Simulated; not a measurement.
**Choice of functional: GaIr**

```
Ga Ir
1.0
     3.02850    0.00000    0.00000
     0.00000    3.02850    0.00000
     0.00000    0.00000    3.02850
Ga Ir
1 1
Direct
  0.00000 0.00000 0.00000
  0.50000 0.50000 0.50000
```

Atom numbers follow the list: Ga1, Ir2.

The conventional cell has a = 3.029 Å, b = 3.029 Å, c = 3.029 Å, α = 90.00°, β = 90.00°, γ = 90.00°. Ga (atom 1) has 8 Ir at 2.62 Å as nearest neighbours. Around Ir (atom 2) lie 8 Ga at 2.62 Å.

The cell is the one relaxed in the Materials Project (mp-11388), not relaxed further here; entries there can be hypothetical.

Spin–orbit coupling is left out, though it moves levels of the heavy atoms by tenths of an eV or more.

One fixed cell is solved with several functionals by PAW with the default files, scalar-relativistically. A positive pressure means that the functional wants a larger cell.

The PAW files were made with PBE; their cores are remade for each functional.

Settings: a Γ-centred 12×12×12 k mesh, Fermi–Dirac smearing of 0.08 eV, cutoff 420 eV, no spin polarisation; the PAW files were made with PBE, and the program remakes their frozen cores for this functional.

Cutoffs: PBEsol 420 eV, LDA 420 eV, r²SCAN 500 eV, PBE 420 eV.

Order the settings by the pressure that they give at this fixed cell, lowest first.
A. r²SCAN
B. PBE
C. LDA
D. PBEsol

C (-7.15 GPa), D (-2.02 GPa), A (-0.56 GPa), B (6.53 GPa).

```csv
setting,P (GPa),"lowest level at Γ above −25 eV, from the valence-band top or, without a gap, the Fermi level (eV)"
PBEsol,-2.02,-15.53
LDA,-7.15,-15.62
r²SCAN,-0.56,-16.29
PBE,6.53,-15.59
```

Timing: 4 timed runs behind this (inputs of 2 atoms) took 3.3 to 18 s of wall time each, on one thread of Arm Neoverse V1 (where recorded). Launch command: `dft run input.yaml --threads 1 --pin off --max-ram 2048MiB --backend cpu --events-out ev --progress --plain --runs-dir out`. Some hosts were shared, and the program was a development build.
